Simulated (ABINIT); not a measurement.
A run of ABINIT 10.8.3 (patched build) is set up as follows.

The input run.py:

```python
import json, os
import numpy as np
from ase.units import GPa
from ase.calculators.mixing import SumCalculator
from dftd4.ase import DFTD4
from ase.calculators.abinit import Abinit, AbinitProfile
from ase.io import read

atoms = read('ZrH2.xyz')

profile = AbinitProfile(command='abinit', pp_paths=[os.path.abspath('pseudos')])
params = dict(
    pps='pawxml', xc='PBE',
    chksymtnons=0,
    tolsym=1e-06,
    ecut=979.6099,
    pawecutdg=1578.2604,
    kptopt=1,
    ngkpt=[10, 10, 10],
    nshiftk=1,
    shiftk=[0.0, 0.0, 0.0],
    ixc=-497498,
    usekden=1,
    pawxcdev=0,
    nband=9,
    occopt=1,
    usepawu=1,
    nstep=100,
    tolvrs=1e-08,
    diemac=6.0,
    prtwf=0,
    prtden=0,
    raw=['lpawu -1 2', 'upawu 0.0 6.0 eV', 'jpawu 0.0 0.0 eV'],
)

atoms.calc = SumCalculator([Abinit(profile=profile, directory='run', **params), DFTD4(method='r2scan')])
energy = atoms.get_potential_energy()
forces = atoms.get_forces()
stress = atoms.get_stress()
print(f'energy {energy:.6f} eV')
print('forces (eV/A)')
print(np.round(forces, 5))
print('stress (GPa, Voigt, tension positive)', np.round(stress / GPa, 4))
json.dump(dict(energy=energy, forces=forces.tolist(), stress=stress.tolist(), cell=atoms.cell.tolist(), frac=atoms.get_scaled_positions(wrap=False).tolist()), open('results.json', 'w'))
```

Contents of ZrH2.xyz:

```xyz
3
Lattice="0.0000000000 2.2365263715 2.2365263715 2.2365263715 0.0000000000 2.2365263715 2.2365263715 2.2365263715 0.0000000000" Properties=species:S:1:pos:R:3 pbc="T T T"
Zr     0.0000000000      0.0000000000      0.0000000000
H      1.1182631858      1.1182631858      1.1182631858
H      3.3547895572      3.3547895572      3.3547895572
```

Potentials or basis: JTH PAW PBE v2.0.

The run is started by

```console
$ python run.py
```

Problem. Predict the dispersion energy per atom.

Solution. -0.074 eV.

Problem. Predict the pressure.

Solution. 54.8 GPa.

Problem. What does it give for the band gap on the k mesh?

Solution. None (metal or under the smearing width).

Caveat: the PAW data sets were made with another functional, which shifts forces and pressure a little; U without spin polarisation on a metal has little footing; pairwise dispersion overbinds metals, which lowers pressure and volume; the U is typed as a test and isn't derived for this compound.

Time and hardware: the r2SCAN+D4+U single point behind this (3 atoms in its input) needed 89 s of wall time on one thread of Arm Neoverse V1. The host was shared with other jobs.
